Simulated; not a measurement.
Set up this calculation, as the native input.

| Property | Result |
| --- | --- |
| Task | band structure |
| Functional | LDA |
| Potentials or basis | all-electron LAPW, scalar-relativistic |
| Cutoff | 242 eV (chosen from the basis error) |
| Basis error allowed | 0.002 eV/atom |
| k mesh | 6 × 6 × 6 |
| Occupations | fermi-dirac, width 0.05 eV |
| Spin | no spin polarisation |

Crystal: Pb2Au (Anyuiite).

```xyz
6
Lattice="-3.6550 3.6550 2.8220 3.6550 -3.6550 2.8220 3.6550 3.6550 -2.8220" Properties=species:S:1:pos:R:3 pbc="T T T"
Pb    1.2208    2.4342    0.0000
Pb   -1.2208    2.4342    2.8220
Pb    2.4342    1.2208    2.8220
Pb    4.8758    1.2208    0.0000
Au    0.0000    0.0000    1.4110
Au    0.0000    0.0000    4.2330
```

These files were run (other wordings do the same):

input.yaml

```yaml
crystal:
  lattice:
    - [-3.655, 3.655, 2.822]
    - [3.655, -3.655, 2.822]
    - [3.655, 3.655, -2.822]
  atoms:
    - { symbol: Pb, position: [0.333, 0.167, 0.5] }
    - { symbol: Pb, position: [0.833, 0.333, 0.166] }
    - { symbol: Pb, position: [0.667, 0.833, 0.5] }
    - { symbol: Pb, position: [0.167, 0.667, 0.834] }
    - { symbol: Au, position: [0.25, 0.25, 0.0] }
    - { symbol: Au, position: [0.75, 0.75, 0.0] }
kpoints:
  mp_grid: { grid: [6, 6, 6] }
  band_path:
    path:
      - [0.0, 0.0, 0.0]
      - [0.0, 0.0, 0.5]
      - [-0.5, 0.5, 0.5]
      - [0.0, 0.0, 0.0]
      - [0.3990319091, 0.3990319091, -0.3990319091]
      - [0.25, 0.25, 0.25]
      - [0.0, 0.5, 0.0]
      - [-0.3990319091, 0.6009680909, 0.3990319091]
    npoints: 8
scf:
  occupations: { method: fermi_dirac, width: 0.05 }
hamiltonian:
  xc: lda
  pseudopotentials: { kind: all_electron, lapw: { basis_error: 0.002 } }
output:
  forces: true
  stress: true
  eigenvalues: true
```

Potentials or basis: all-electron LAPW, scalar-relativistic.

Run with:

```bash
$ dft run input.yaml --threads 4 --pin off --max-ram 12288MiB --backend cpu --events-out ev --progress --plain --runs-dir out
```

Results of the run:

* Pressure: -0.9 GPa
* Largest force: 0.396 eV/Å
* Band gap along the path: none (metal or under the smearing width)

Caveat: spin-orbit coupling is left out, which moves the levels of the heavy elements.

Run time: 33 s on 4 threads of Intel(R) Xeon(R) 6975P-C (Granite Rapids) (shared host), peak memory 1.2 GiB.
